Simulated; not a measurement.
KH: strain energy, fitted

KH, Fm-3m, a = 5.697 Å. The program: PBE, PAW, 420 eV, Γ-centred 6×6×4 mesh on 4 atoms, Gaussian smearing 0.02 eV; no spin polarisation. Series: uniaxial strain along c, with a, b and atoms relaxed; x is the strain in per cent. The axes a, b, c are those of the computed cell (4.028, 4.028, 5.697 Å), along [1 1 0], [-1 1 0], [0 0 1] of the cell named above. y is the free energy over the unstrained cell, V0 = 23.112 Å³/atom.

```tsv
x (%)	y (meV/atom)
-3.0	?
-2.0	0.82
-1.0	0.20
0.0	0.00
1.0	0.18
2.0	0.70
3.0	1.50
```

Problem. Fit y = c2 x² + c3 x³ to the other rows, turn c2 into a modulus, and predict the missing energy.

Solution. Least squares on the rows shown. y = 0.1898 x² − 0.007688 x³. In eV per unit strain² c2 is 1.898; this is Young's modulus along the axis (E = ½ Y V0 ε²): 2 × 1.898 × 160.2 / (23.112) = 26 GPa. Energies this small carry numerical noise of a few hundredths of a meV. At x = -3.0 the fit asked for gives 1.92 meV/atom. The run gave 1.91 meV/atom, so the fit is 0.01 meV/atom too high, a small miss on the scale of the series.

Run times: 14 of the runs behind this (inputs of 4 atoms) took 2.4 to 9.5 s of wall time each (median 7.1 s), on one thread (processor not recorded). Of these: PBE single point, 2.4 s; PBE cell relaxation (6 runs), 5.3 to 7.9 s each. Each time covers all that its run computed. The program was a development build.
